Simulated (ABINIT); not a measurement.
# NbAl3 (I4/mmm) in ABINIT: reference runs

Reference runs on NbAl3: the cell as given and a disturbed copy.

All numbers are computed with ABINIT 10.8.3 (patched build); they aren't measurements. Logs are shortened: lines on timing, memory, paths and dates and some standing lists are left out, and cuts for length are marked. The log counts tension as positive stress, the text compression.

### Step 1. The crystal as given

It takes space group I4/mmm (No. 139, tetragonal). The conventional cell has a = 3.834 Å, b = 3.834 Å, c = 8.585 Å, α = 90.00°, β = 90.00°, γ = 90.00°. Nb (site symmetry 4/mmm) has 12 Al at 2.71 to 2.88 Å as nearest neighbours. Around Al (site symmetry -4m2) lie 8 Al at 2.71 to 2.88 Å and 4 Nb at 2.88 Å. Around Al (site symmetry 4/mmm) lie 4 Nb at 2.71 Å and 8 Al at 2.88 Å.

The cell comes from a database or a generator and needn't be the stable form of this composition.

### Step 2. Single point, PBE

run.abi reads:

```
pp_dirpath "./"
pseudos "Nb.GGA_PBE-JTH.xml, Al.GGA_PBE-JTH.xml"

structure "poscar:POSCAR"
natom 4

ecut 16.0
pawecutdg 32.0

kptopt 1
ngkpt 10 10 10
nshiftk 1
shiftk 0.0 0.0 0.0

ixc 11

nband 15
occopt 3
tsmear 0.05 eV

nstep 100
tolvrs 1.0e-9

iomode 3
prtwf 0
prtden 0
prteig 0
prtebands 0
```

POSCAR reads:

```
NbAl3
1.0
   -1.9169829227      1.9169829227      4.2924503537
    1.9169829227     -1.9169829227      4.2924503537
    1.9169829227      1.9169829227     -4.2924503537
Nb Al
1 3
Direct
    0.0000000000      0.0000000000      0.0000000000  Nb
    0.2500000000      0.7500000000      0.5000000000  Al
    0.7500000000      0.2500000000      0.5000000000  Al
    0.5000000000      0.5000000000      0.0000000000  Al
```

Potentials or basis: JTH PAW PBE v2.0.

On the command line:

```console
$ abinit run.abi > log 2>&1
```

run.abo:

```text
.Version 10.8.3 of ABINIT
 Symmetries : space group I4/m m m (#139); Bravais tI (body-center tetrag.)
================================================================================
 Values of the parameters that define the memory need of the present run
     intxc =       0    ionmov =       0      iscf =      17    lmnmax =      18
     lnmax =       6     mgfft =      36  mpssoang =       3    mqgrid =    3001
     natom =       4  nloc_mem =       2    nspden =       1   nspinor =       1
    nsppol =       1      nsym =      16    n1xccc =       1    ntypat =       2
    occopt =       3   xclevel =       2
       mpw =        1331          nfft =       46656          nkpt =         102
 PAW method is used; the additional fine FFT grid is defined by:
   mgfftf=        50    nfftf =    125000
================================================================================
================================================================================

--------------------------------------------------------------------------------
------------- Echo of variables that govern the present computation ------------
--------------------------------------------------------------------------------
 -outvars: echo values of preprocessed input variables --------
            acell      1.0000000000E+00  1.0000000000E+00  1.0000000000E+00 Bohr
              amu      9.29063800E+01  2.69815390E+01
             ecut      1.60000000E+01 Hartree
                       outvar_i_n : Printing only first  50 k-points.
              ixc          11
                       outvar_i_n : Printing only first  50 k-points.
         kptrlatt       10    0    0      0   10    0      0    0   10
          kptrlen      7.24514542E+01
            natom           4
            nband          15
            ngfft          36      36      36
          ngfftdg          50      50      50
             nkpt         102
            nstep         100
             nsym          16
           ntypat           2
                       prtocc : prtvol=0, do not print more k-points.
           occopt           3
        pawecutdg      3.20000000E+01 Hartree
         pawxcdev           0
           prtden           0
        prtebands           0
           prteig           0
            prtwf           0
            rprim     -3.6225727119E+00  3.6225727119E+00  8.1115555775E+00
                       3.6225727119E+00 -3.6225727119E+00  8.1115555775E+00
                       3.6225727119E+00  3.6225727119E+00 -8.1115555775E+00
          spgroup         139
           tolvrs      1.00000000E-09
           tsmear      1.83746611E-03 Hartree
            typat      1  2  2  2
           useylm           1
                       outvars : Printing only first  50 k-points.
           xangst      0.0000000000E+00  0.0000000000E+00  0.0000000000E+00
                       1.9169829227E+00  1.1087015721E-17  2.1462251768E+00
                       1.1087015721E-17  1.9169829227E+00  2.1462251768E+00
                       1.4696052069E-17  3.6870083511E-17  4.2924503537E+00
            xcart      0.0000000000E+00  0.0000000000E+00  0.0000000000E+00
                       3.6225727119E+00  2.0951423266E-17  4.0557777888E+00
                       2.0951423266E-17  3.6225727119E+00  4.0557777888E+00
                       2.7771513543E-17  6.9674360075E-17  8.1115555775E+00
             xred      0.0000000000E+00  0.0000000000E+00  0.0000000000E+00
                       2.5000000000E-01  7.5000000000E-01  5.0000000000E-01
                       7.5000000000E-01  2.5000000000E-01  5.0000000000E-01
                       5.0000000000E-01  5.0000000000E-01  1.3449816107E-17
            znucl       41.00000   13.00000

================================================================================

 chkinp: Checking input parameters for consistency.

================================================================================
== DATASET  1 ==================================================================

--- !DatasetInfo
iteration_state: {dtset: 1, }
dimensions: {natom: 4, nkpt: 102, mband: 15, nsppol: 1, nspinor: 1, nspden: 1, mpw: 1331, }
cutoff_energies: {ecut:  16.0, pawecutdg:  32.0, }
electrons: {nelect:   2.20000000E+01, charge:   0.00000000E+00, occopt:   3.00000000E+00, tsmear:   1.83746611E-03, }
meta: {optdriver: 0, ionmov: 0, optcell: 0, iscf: 17, paral_kgb: 0, }
...

 Exchange-correlation functional for the present dataset will be:
  GGA: Perdew-Burke-Ernzerhof functional - ixc=11
  J.P.Perdew, K.Burke, M.Ernzerhof, PRL 77, 3865 (1996)

 Real(R)+Recip(G) space primitive vectors, cartesian coordinates (Bohr,Bohr^-1):
[... 83 lines left out ...]
- [  0.0000E+00,   0.0000E+00,   0.0000E+00, Nb]
- [  2.5000E-01,   7.5000E-01,   5.0000E-01, Al]
- [  7.5000E-01,   2.5000E-01,   5.0000E-01, Al]
- [  5.0000E-01,   5.0000E-01,   1.3450E-17, Al]
cartesian_forces: # hartree/bohr
- [ -7.07728497E-31,  -3.48420183E-30,  -3.16067358E-31, ]
- [ -7.67613216E-30,  -6.53287844E-31,  -3.71986968E-30, ]
- [  9.09158916E-30,   7.62169151E-30,   4.35200439E-30, ]
- [ -7.07728497E-31,  -3.48420183E-30,  -3.16067358E-31, ]
force_length_stats: {min:   3.56937538E-30, max:   1.26367368E-29, mean:   7.08261014E-30, }
...

 Integrated electronic density in atomic spheres:
 ------------------------------------------------
 Atom  Sphere_radius  Integrated_density
    1        2.22094         10.22804011
    2        1.90363          0.77670417
    3        1.90363          0.77670417
    4        1.90363          0.79599865

================================================================================

 ----iterations are completed or convergence reached----

 Mean square residual over all n,k,spin=   74.118E-08; max=  19.811E-05
 reduced coordinates (array xred) for    4 atoms
       0.000000000000      0.000000000000      0.000000000000
       0.250000000000      0.750000000000      0.500000000000
       0.750000000000      0.250000000000      0.500000000000
       0.500000000000      0.500000000000      0.000000000000
 rms dE/dt=  2.6693E-29; max dE/dt=  6.3109E-29; dE/dt below (all hartree)
    1       0.000000000000      0.000000000000      0.000000000000
    2      -0.000000000000      0.000000000000     -0.000000000000
    3      -0.000000000000     -0.000000000000     -0.000000000000
    4       0.000000000000      0.000000000000      0.000000000000

 cartesian coordinates (angstrom) at end:
    1      0.00000000000000     0.00000000000000     0.00000000000000
    2      1.91698292270000     0.00000000000000     2.14622517685000
    3      0.00000000000000     1.91698292270000     2.14622517685000
    4      0.00000000000000     0.00000000000000     4.29245035370000

 cartesian forces (hartree/bohr) at end:
    1     -0.00000000000000    -0.00000000000000    -0.00000000000000
    2     -0.00000000000000    -0.00000000000000    -0.00000000000000
    3      0.00000000000000     0.00000000000000     0.00000000000000
    4     -0.00000000000000    -0.00000000000000    -0.00000000000000
 frms,max,avg= 4.6400002E-30 9.0915892E-30   0.000E+00  0.000E+00  0.000E+00 h/b

 cartesian forces (eV/Angstrom) at end:
    1     -0.00000000000000    -0.00000000000000    -0.00000000000000
    2     -0.00000000000000    -0.00000000000000    -0.00000000000000
    3      0.00000000000000     0.00000000000000     0.00000000000000
    4     -0.00000000000000    -0.00000000000000    -0.00000000000000
 frms,max,avg= 2.3859840E-28 4.6750831E-28   0.000E+00  0.000E+00  0.000E+00 e/A
 length scales=  1.000000000000  1.000000000000  1.000000000000 bohr
              =  0.529177210544  0.529177210544  0.529177210544 angstroms
 Fermi (or HOMO) energy (hartree) =   0.40406   Average Vxc (hartree)=  -0.39794
 Eigenvalues (hartree) for nkpt= 102  k points:
 kpt#   1, nband= 15, wtk=  0.00100, kpt=  0.0000  0.0000  0.0000 (reduced coord)
  -1.60051   -0.72495   -0.72495   -0.71931    0.02060    0.26404    0.30003    0.30571
   0.32701    0.32701    0.40611    0.46349    0.46349    0.47294    0.48690
      occupation numbers for kpt#   1
   2.00000    2.00000    2.00000    2.00000    2.00000    2.00000    2.00000    2.00000
   2.00000    2.00000    0.49336    0.00000    0.00000    0.00000    0.00000
 prteigrs : prtvol=0 or 1, do not print more k-points.

--- !EnergyTerms
iteration_state     : {dtset: 1, }
comment             : Components of total free energy in Hartree
kinetic             :  1.57347216883014E+01
hartree             :  1.59927438936896E+01
xc                  : -9.87495296304836E+00
Ewald energy        : -4.81145797440984E+01
psp_core            :  2.43008145581960E-01
local_psp           : -5.44566407125482E+01
PAW spherical_terms :  1.65681127185683E+01
internal            : -6.39075869735537E+01
'-kT*entropy'       : -1.58195299703170E-04
total_energy        : -6.39077451688535E+01
total_energy_eV     : -1.73901833789940E+03
...

--- !EnergyTermsDC
iteration_state     : {dtset: 1, }
comment             : '"Double-counting" decomposition of free energy'
band_energy         : -3.81746665334327E+00
Ewald energy        : -4.81145797440984E+01
psp_core            :  2.43008145581960E-01
xc_dc               : -1.47033344957609E+01
PAW spherical_terms :  2.48476480375565E+00
internal            : -6.39076079438650E+01
'-kT*entropy'       : -1.58195299703170E-04
total_energy_dc     : -6.39077661391647E+01
total_energy_dc_eV  : -1.73901890853064E+03
...

--- !EnergyTermsWithPAWCore
iteration_state     : {dtset: 1, }
comment             : 'Components of total free energy, including PAW core contributions'
Total energy        : -4.54851383104121E+03
Total energy DC     : -4.54851385201152E+03
Total energy (eV)   : -1.23771366701649E+05
Total energy DC (eV): -1.23771367272280E+05
...

 Cartesian components of stress tensor (hartree/bohr^3)
  sigma(1 1)= -5.64506017E-05  sigma(3 2)=  0.00000000E+00
  sigma(2 2)= -5.64506017E-05  sigma(3 1)=  0.00000000E+00
  sigma(3 3)= -6.24314685E-05  sigma(2 1)=  0.00000000E+00

-Cartesian components of stress tensor (GPa)         [Pressure=  1.7195E+00 GPa]
- sigma(1 1)= -1.66083404E+00  sigma(3 2)=  0.00000000E+00
- sigma(2 2)= -1.66083404E+00  sigma(3 1)=  0.00000000E+00
- sigma(3 3)= -1.83679722E+00  sigma(2 1)=  0.00000000E+00

== END DATASET(S) ==============================================================
================================================================================

 -outvars: echo values of variables after computation  --------
            acell      1.0000000000E+00  1.0000000000E+00  1.0000000000E+00 Bohr
           etotal     -6.3907766139E+01
            fcart     -7.0772849735E-31 -3.4842018331E-30 -3.1606735816E-31
                      -7.6761321636E-30 -6.5328784371E-31 -3.7198696768E-30
                       9.0915891583E-30  7.6216915099E-30  4.3520043931E-30
                      -7.0772849735E-31 -3.4842018331E-30 -3.1606735816E-31
            rprim     -3.6225727119E+00  3.6225727119E+00  8.1115555775E+00
                       3.6225727119E+00 -3.6225727119E+00  8.1115555775E+00
                       3.6225727119E+00  3.6225727119E+00 -8.1115555775E+00
           strten     -5.6450601651E-05 -5.6450601651E-05 -6.2431468528E-05
                       0.0000000000E+00  0.0000000000E+00  0.0000000000E+00
           xangst      0.0000000000E+00  0.0000000000E+00  0.0000000000E+00
                       1.9169829227E+00  1.1087015721E-17  2.1462251768E+00
                       1.1087015721E-17  1.9169829227E+00  2.1462251768E+00
                       1.4696052069E-17  3.6870083511E-17  4.2924503537E+00
             xred      0.0000000000E+00  0.0000000000E+00  0.0000000000E+00
                       2.5000000000E-01  7.5000000000E-01  5.0000000000E-01
                       7.5000000000E-01  2.5000000000E-01  5.0000000000E-01
                       5.0000000000E-01  5.0000000000E-01  1.3449816107E-17
 Calculation completed.
```

It took 88 s on 1 thread of Arm Neoverse V1, shared host; peak memory 0.18 GiB.

What came out:

- Free energy: -1739.0189 eV
- Pressure: 1.7 GPa
- Band gap on the k mesh: none (metal or under the smearing width)
- Valence electrons inside the program's atomic spheres: Nb 10.23; Al 0.78, 0.80

Stress tensor (GPa, compression positive):
```
1.66 0.00 0.00
0.00 1.66 0.00
0.00 0.00 1.84
```

### Step 3. Single point, PBE (atoms moved at random, drawn with an rms of 0.05 Å)

Changes to run.abi since step 2:

```diff
@@ -3,4 +3,19 @@
 
-structure "poscar:POSCAR"
+acell 9.5939251545 9.5939251545 9.5939251545
+rprim
+    -0.3775902617     0.3775902617     0.8454887277
+     0.3775902617    -0.3775902617     0.8454887277
+     0.3775902617     0.3775902617    -0.8454887277
+ntypat 2
+znucl 41 13
 natom 4
+typat 1 2 2 2
+xred
+     0.0125240000    -0.0065120000     0.0016210000
+     0.2667560000     0.7785990000     0.5404910000
+     0.7476730000     0.2534980000     0.5066820000
+     0.5226000000     0.5050940000     0.0198870000
+chkprim 0
+chksymtnons 0
+tolsym 1.0e-6
 
@@ -28 +43,2 @@
 prtebands 0
+enunit 2
```

Potentials or basis: JTH PAW PBE v2.0.

On the command line:

```console
$ abinit run.abi > log 2>&1
```

It took 6.9 min on 1 thread of Arm Neoverse V1, shared host; peak memory 0.44 GiB.

The run converged. Its results:

```
Free energy                                           : -1738.9482 eV
Pressure                                              : 2.2 GPa
Largest force                                         : 0.807 eV/Å
Band gap on the k mesh                                : none (metal or under the smearing width)
Valence electrons inside the program's atomic spheres : Nb 10.23; Al 0.78, 0.80
```

Forces on the atoms (eV/Å):
```
Nb   0.719  0.176 -0.247
Al  -0.759 -0.274  0.028
Al   0.216  0.407  0.328
Al  -0.177 -0.310 -0.108
```

Stress tensor (GPa, compression positive):
```
 2.32  0.35  0.23
 0.35  1.94 -0.18
 0.23 -0.18  2.32
```

Levels at points of the mesh, in eV from the Fermi level:
| k point | band 9 | band 10 | band 11 | band 12 | band 13 | band 14 |
| --- | --- | --- | --- | --- | --- | --- |
| (0.00, 0.00, 0.00) | -2.12 | -2.07 | 0.04 | 1.58 | 1.66 | 1.83 |
| (0.50, 0.00, 0.00) | -2.13 | -1.33 | -0.30 | 1.53 | 1.70 | 2.74 |
| (0.00, 0.50, 0.00) | -2.16 | -1.20 | -0.38 | 1.57 | 2.01 | 2.70 |
| (0.50, 0.50, 0.00) | -2.87 | -2.67 | -2.04 | 1.59 | 1.76 | 2.63 |
| (0.00, 0.00, 0.50) | -2.86 | -2.66 | -2.06 | 1.58 | 1.76 | 2.65 |
| (0.50, 0.00, 0.50) | -2.08 | -1.31 | -0.37 | 1.56 | 1.64 | 2.84 |
| (0.00, 0.50, 0.50) | -2.18 | -1.25 | -0.32 | 1.53 | 1.96 | 2.70 |
| (0.50, 0.50, 0.50) | -1.11 | -0.93 | -0.13 | -0.07 | 0.21 | 3.04 |
